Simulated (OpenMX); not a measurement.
HfS2 in OpenMX: convergence with criterion

Input of the first run (criterion 1.0e-3); the others differ in this setting and in those tied to it:

The input HfS2.dat:

```
System.CurrrentDirectory             ./
System.Name                          HfS2
DATA.PATH                            ./DFT_DATA13
level.of.stdout                      1
level.of.fileout                     0
Species.Number                       2
<Definition.of.Atomic.Species
  Hf  Hf7.0-s3p2d2           Hf_CA13
  S   S7.0-s2p2d1            S_CA13
Definition.of.Atomic.Species>

Atoms.Number                         3
Atoms.SpeciesAndCoordinates.Unit     Ang
<Atoms.SpeciesAndCoordinates
    1  Hf    0.0596868529   -0.2194199227   -0.0315555360   6.000  6.000
    2  S     0.0043202814    2.0589262081    1.3580688840   3.000  3.000
    3  S     1.7665583254    0.9946015235    4.7047057609   3.000  3.000
Atoms.SpeciesAndCoordinates>

Atoms.UnitVectors.Unit               Ang
<Atoms.UnitVectors
     3.6396641800    0.0000000000    0.0000000000
    -1.8198320900    3.1520416411    0.0000000000
     0.0000000000    0.0000000000    6.0555624700
Atoms.UnitVectors>

scf.XcType                           LDA
scf.SpinPolarization                 off
scf.ElectronicTemperature            580.226
scf.energycutoff                     400.0
scf.maxIter                          100
scf.EigenvalueSolver                 band
scf.Kgrid                            7 7 5
scf.Mixing.Type                      rmm-diisk
scf.Init.Mixing.Weight               0.05
scf.Min.Mixing.Weight                0.001
scf.Max.Mixing.Weight                0.3
scf.Mixing.History                   25
scf.Mixing.StartPulay                8
scf.criterion                        1.0e-3
scf.stress.tensor                    on
MD.Type                              nomd
```

Potentials or basis: OpenMX 2013 LDA set, Hf7.0-s3p2d2, S7.0-s2p2d1, grid cutoff 400 Ry.

Run with:

```console
$ openmx HfS2.dat -nt 1 > HfS2.std
```

The cell isn't the ideal one: atoms moved at random, drawn with an rms of 0.15 Å.

The cell comes from a database or a generator and needn't be the stable form of this composition.

Hardware: 1 thread of Arm Neoverse N1 (shared host).

```tsv
criterion	energy less the tightest run, at zero smearing (meV/atom)	SCF cycles	CPU time (s)	peak memory (GiB)
1.0e-3	0.02	11	88	0.7
1.0e-4	0.02	11	88	0.7
1.0e-5	0.00	16	100	0.7
1.0e-6	0.00	16	100	0.7
1.0e-7	0.00	16	100	0.7
1.0e-8	0.00	19	110	0.7
1.0e-9	0.00	20	120	0.7
1.0e-10	0.00	21	120	0.7
```

Against the tightest run, the energy stays within 1 meV/atom from 1.0e-3 on. The tightest run that finished is the yardstick and may itself not be fully converged.

Caveat, for the tightest run too: spin-orbit coupling is left out, which moves the levels of the heavy elements; an odd mesh through Γ misses points on the zone boundary, where band edges often lie; the basis of atomic orbitals isn't converged, which shifts pressures, moduli and gaps.
